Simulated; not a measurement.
ZrS under pressure

All numbers below come from DFT PBE, scalar-relativistic, plane waves, PAW. Settings: 420 eV plane-wave cutoff, Γ-centred 14×14×14 mesh, Fermi-Dirac smearing of 0.15 eV. No spin polarisation. Phonons by linear response, acoustic sum rule imposed.

Equilibrium structure at this level:
```
CELL_PARAMETERS angstrom
0.00000 2.61597 2.61597
2.61597 0.00000 2.61597
2.61597 2.61597 0.00000
ATOMIC_POSITIONS crystal
Zr 0.00000 0.00000 0.00000
S 0.50000 0.50000 0.50000
```

In a metal, frequencies and elastic constants depend on the k mesh and the smearing, soft modes and shear constants most. A semilocal functional can close a gap that the real compound has.

Problem. The cell is relaxed again at 8 and 25 GPa. How do volume, gap and optical modes at Γ (cm⁻¹, counted from the lowest optical one; a degenerate one stands once) change?

Solution.
```csv
,0 GPa,8 GPa,25 GPa
V/V0,1.000,0.948,0.870
gap (eV),0.00,0.00,0.00
mode 1,238,277,339
```

Cost: 3 timed runs behind this (PBE phonon) took 28 to 58 s of wall time each, on one thread of Intel Xeon Platinum 8488C (Sapphire Rapids) or Intel Xeon at 2.5 GHz (Skylake/Cascade Lake). The hosts were shared, so the times are rough. The program was a development build.
